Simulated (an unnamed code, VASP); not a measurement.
This is a calculation of MgZnO2 for VASP 6.6.1.

Contents of INCAR:

```
ALGO = Normal
EDIFF = 1E-7
ENCUT = 520
GGA = PE
ISIF = 2
ISMEAR = -1
LASPH = True
LCHARG = False
LREAL = False
LWAVE = False
NBANDS = 21
NELM = 60
PREC = Accurate
SIGMA = 0.05
```

The input KPOINTS:

```
k-points
0
Gamma
  10 10 10
```

The input POSCAR:

```
MgZnO2
1.0
    1.5418401578      0.8901818301      5.0115626810
   -1.5418401578      0.8901818301      5.0115626810
    0.0000000000     -1.7803636603      5.0115626810
Zn Mg O
1 1 2
Direct
    0.5000000000      0.5000000000      0.5000000000
    0.0000000000      0.0000000000      0.0000000000
    0.7470870000      0.7470870000      0.7470870000
    0.2529130000      0.2529130000      0.2529130000
```

Potentials or basis: VASP PAW PBE potentials, release 64 (Zn, Mg, O).

Run with:

```bash
$ cat potpaw_PBE.64/Zn/POTCAR potpaw_PBE.64/Mg/POTCAR potpaw_PBE.64/O/POTCAR > POTCAR
$ mpirun -np 1 vasp_std > vasp.out
```

Task: Set up the same calculation for the unnamed code. Potentials there: unnamed-code PAW.

Result: As run (the cutoff follows the program's own potentials):

The input input.yaml:

```yaml
crystal:
  lattice:
    - [1.5418401578, 0.8901818301, 5.011562681]
    - [-1.5418401578, 0.8901818301, 5.011562681]
    - [0.0, -1.7803636603, 5.011562681]
  atoms:
    - { symbol: Zn, position: [0.5, 0.5, 0.5] }
    - { symbol: Mg, position: [0.0, 0.0, 0.0] }
    - { symbol: O, position: [0.747087, 0.747087, 0.747087] }
    - { symbol: O, position: [0.252913, 0.252913, 0.252913] }
hamiltonian:
  xc: pbe
  pseudopotentials: { kind: paw }
kpoints:
  mp_grid: { grid: [10, 10, 10] }
scf:
  occupations: { method: fermi_dirac, width: 0.05 }
output:
  forces: true
  stress: true
  eigenvalues: true
```

Potentials or basis: unnamed-code PAW.

Run with:

```console
$ dft run input.yaml --threads 2 --pin off --max-ram 5120MiB --backend cpu --events-out ev --progress --plain --runs-dir out
```

Both were run:

|  | VASP | unnamed code | unnamed code less VASP |
| --- | --- | --- | --- |
| gap on the k mesh at the Fermi level (eV) | 2.13 | 2.15 | +0.022 |
| least direct gap on the mesh (eV) | 2.43 | 2.45 | +0.023 |
| pressure (GPa) | -6.2 | -6.2 | 0.00 |
| largest component of the traceless stress (GPa) | 0.13 | 0.15 | +0.018 |
| rms of the force components (eV/Å) | 0.017 | 0.042 | +0.0254 |

Atom by atom the forces differ by 0.025 eV/Å (rms over components). The two sets of potentials don't hold the same shells in valence.

Caveats: the pressure holds a Pulay correction of +0.7 GPa for the finite cutoff (unnamed code). A k mesh can miss the band edges.

Cost of the runs:

- unnamed code: 2.2 s of wall time on 2 threads of an Arm Neoverse V2, started by `dft run input.yaml --threads 2 --pin off --max-ram 5120MiB --backend cpu --events-out ev --progress --plain --runs-dir out`.

Each time is that of a single run on a host shared with other jobs, which can slow it. A time includes anything else that the run computed. The unnamed code was a development build. These times show the scale of the cost.
